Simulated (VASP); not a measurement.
Input of a VASP 6.6.1 run:

File INCAR:

```
SYSTEM = EuS
PREC = Accurate
ENCUT = 520
EDIFF = 1E-6
ISMEAR = 0
SIGMA = 0.1
LREAL = .False.
LASPH = .True.
NELM = 150
ALGO = Fast
ISIF = 2
LWAVE = .False.
LCHARG = .False.
ISPIN = 2
MAGMOM = 7 0
LORBIT = 11
LMAXMIX = 6
GGA = PE
NBANDS = 22
```

KPOINTS

```
Automatic mesh
0
Gamma
  6 6 6
  0 0 0
```

POSCAR

```
EuS
1.0
    0.0000000000      2.9412300000      2.9412300000
    2.9412300000      0.0000000000      2.9412300000
    2.9412300000      2.9412300000      0.0000000000
Eu S
1 1
Direct
    0.0000000000      0.0000000000      0.0000000000
    0.5000000000      0.5000000000      0.5000000000
```

Potentials or basis: VASP PAW PBE potentials, release 64 (Eu, S).

Run with:

```sh
$ cat potpaw_PBE.64/Eu/POTCAR potpaw_PBE.64/S/POTCAR > POTCAR
$ mpirun -np 1 vasp_std > vasp.out
```

(1) Estimate the pressure.

(2) Predict the site moments.

Answers

(1) -1.3 GPa.

(2) Eu +6.58; S -0.07 μB.

Caveat: spin-orbit coupling is left out, which moves the levels of the heavy elements; a cell with one magnetic atom can't hold antiferromagnetic order, which such compounds often take; without U or exact exchange the f levels are misplaced, which can close gaps and shift moments and volumes.

**The experiment to reproduce.**

“Crystal-field mediated electronic transitions of EuS up to 35 GPa”, 2022, pmc:8786971 reports, for a powder of EuS at 300 K: band gap 1.72 eV (optical).

A measured gap of EuS is 1.72 eV (optical; 300 K; powder; “Crystal-field mediated electronic transitions of EuS up to 35 GPa”, 2022, pmc:8786971); the calculated 0.00 eV misses it by -1.72 eV. So large a miss can be the level of theory's own, or it may mean another phase, state or a wrong row. Spin-orbit coupling on Eu is left out. The value is that of PBE on a finite k mesh, which can miss the band edges, without temperature or zero-point motion. Semilocal functionals fall short of measured gaps as a rule. The run's magnetic order (collinear spin, typed start) needn't be the measured crystal's. The cell is a database's relaxed one, not the measured one, which moves gaps too.

Timing: the PBE single point behind this (2 atoms in its input) took 1.9 min of wall time on one MPI rank of Intel Xeon Platinum 8259CL (Skylake/Cascade Lake). The host was shared with other jobs, which can slow a run.
